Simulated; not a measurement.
## Gradients around a point defect in Na2S with Li replacing Na

Defect: Li replacing Na, neutral cell, 24 atoms; a supercell of Na2S (antifluorite type, Fm-3m) built from a COD entry, with the ions relaxed around the defect (PBE).

Space group F-43m (No. 216); a = 13.0940 Å.

```csv
site,Wyckoff,site symmetry,x,y,z
Li,4a,-43m,0.5000,0.0000,0.5000
Na2,24g,2.mm,0.7500,0.9993,0.7500
Na8,4b,-43m,0.0000,0.5000,0.0000
Na9,4d,-43m,0.7500,0.7500,0.7500
Na10,24f,2.mm,0.0000,0.7514,0.0000
Na16,4c,-43m,0.2500,0.2500,0.2500
S17,16e,.3m,0.3785,0.1215,0.3785
S20,16e,.3m,0.8752,0.8752,0.6248
```

One atom of each set is listed; the run and its k-mesh use a cell of 24 atoms with edges of 9.26, 9.26, 9.26 Å.

Computed with an electronic-structure code: DFT, PBE, plane waves and PAW, scalar-relativistic, 420 eV cutoff, Γ-centred 3×3×3 k-points, Fermi–Dirac smearing 0.01 eV.

Conventions: |V_zz| ≥ |V_yy| ≥ |V_xx|, η = (V_xx − V_yy)/V_zz, C_Q = eQV_zz/h.

Moments used: Q(7Li) = -40.10 mb; Q(33S) = -69.40 mb; Q(23Na) = 104.0 mb.

(1) List the sites by distance from the defect with their parameters.

Answers

(1) The run is not spin-polarised.

```tsv
site	atoms alike	distance (Å)	to the next image (Å)	V_zz (10²¹ V/m²)	η	C_Q (MHz)
Li	1	0.00	9.26	0.00	–	0
S17	4	2.76	7.19	1.52	0.00	-2.56
Na10	6	3.25	7.33	-0.13	0.87	-0.329
Na2	6	4.63	4.63	-0.098	0.88	-0.245
S20	4	5.43	5.43	-0.059	0.00	0.099
Na9	1	5.67	5.67	0.00	–	0
Na8	1	6.55	6.55	0.00	–	0
```

The nearest sites are listed, then the nearest (where missing) and the farthest of each element: 7 of 8 sites.

In the pure host every site is cubic and has no gradient, so all of these come from the defect and its images.

The impurity has 4 S at 2.76 Å.

The defect repeats with the cell of 24 atoms, so it feels its images. Na2, S20, Na9 and Na8 lie about as near to a second image as to the first, so V_zz and η there (zeros too) aren't those beside a lone defect. The relaxation keeps the site symmetry -43m of the start, so the impurity can't leave its site; a start off the site could end lower. Where η is near 1 the sign of V_zz means little.

The relaxation (3 steps) took 85 s of wall time (85 s of CPU time) and 0.88 GiB at its peak, on 1 thread of Arm Neoverse V1 (aarch64; 8 cores open to the job, memory cap 3.0 GiB, no GPU), a shared host with a load of 0.6 a core.
